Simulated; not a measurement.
## SnAs: the change of energy less free atoms and pressure with volume scale

Results calculated with an electronic-structure code, not measured. Periodic Kohn-Sham DFT of a crystal at fixed atoms, scaled to volume_scale times the given cell; pressure positive in compression, energy less spherical unpolarised free atoms, largest_vzz the field gradient of largest size among the nuclei.

The cell before it is scaled or strained (space group Fm-3m, No. 225):
```
cell vectors (Å)
   0.0000     2.8769     2.8769
   2.8769     0.0000     2.8769
   2.8769     2.8769     0.0000
atoms (fractions of the cell vectors)
Sn  0.50000  0.50000  0.50000
As  0.00000  0.00000  0.00000
```

Settings of every row: method all-electron LAPW; functional PBE; relativity scalar; k mesh 11x11x11; filling fermi-dirac; smearing width 0.03 eV; basis error target 1 meV/atom; nucleus gaussian.

Atom start moment: 0 on all atoms.

Limits: the cell comes from a prototype or a list of computed structures and needn't be the stable phase.

```
row  volume scale  V (Å³/atom)  energy less free atoms (eV/atom)  pressure (GPa)
  1        0.9405       22.394                           -4.2675           6.831
  2          0.98       23.335                                 ?               ?
  3             1        23.81                           -4.3041           1.752
  4          1.02       24.287                           -4.3073           0.394
  5          1.06       25.239                           -4.3025          -1.905
```

Question: what energy less free atoms and pressure should row 2 give?

Worked fit of energy less free atoms. Take u = (V_r/V)^(2/3) − 1 with V_r = 24.048 Å³ an atom, which is twice the finite (Eulerian) strain; such expansions in the strain, on which the Birch-Murnaghan equation of state is built, carry the rest volume and the bulk modulus. The shown rows have u = 0.04865, 0.00665, -0.00657, -0.03171. Least squares give energy less free atoms = −4.30621 + 0.2431 × u + 11.356 × u² eV/atom; a straight line predicts inner rows, each left out in turn, worse (root mean square 0.012 against 2.7e-05 eV/atom). All shown rows lie on it to the printed digit. Its lowest point lies at u = -0.0107, or V = 24.44 Å³ an atom, and the curvature there gives the bulk modulus at fixed shape and fractions, B = (4/9)(1 + u)² E″(u)/V = 64.8 GPa. The withheld row has u = 0.02027, so the fit gives −4.30621 + 0.2431 × (0.02027) + 11.356 × (0.02027)² = -4.2966 eV/atom.

The calculation gave -4.2967 eV/atom. The fit lies 0.0001 eV/atom (0.25 % of the column's range) above it, one unit of the last digit.

Worked fit of pressure. Take u = (V_r/V)^(2/3) − 1 with V_r = 24.048 Å³ an atom, which is twice the finite (Eulerian) strain; such expansions in the strain, on which the Birch-Murnaghan equation of state is built, carry the rest volume and the bulk modulus. The shown rows have u = 0.04865, 0.00665, -0.00657, -0.03171. Least squares give pressure = 1.0547 + 103.334 × u + 316.3 × u² GPa; a straight line predicts inner rows, each left out in turn, worse (root mean square 0.32 against 0.0088 GPa). The rows lie off it by 0.000, -0.004, 0.005, -0.001 (root mean square 0.0032 GPa). The pressure vanishes at u = -0.0105, or V = 24.43 Å³ an atom, and there the bulk modulus at fixed shape and fractions is B = −V dP/dV = (2/3)(1 + u) dP/du = 63.8 GPa. The withheld row has u = 0.02027, so the fit gives 1.0547 + 103.334 × (0.02027) + 316.3 × (0.02027)² = 3.279 GPa.

The calculation gave 3.271 GPa. The fit lies 0.008 GPa (0.092 % of the column's range) above it; its largest miss of a shown row is 0.005 GPa.

Timing: 5 timed runs behind this (inputs of 2 atoms) took 21 to 38 s of wall time each (median 29 s), on one thread (processor not recorded). The program was a development build.
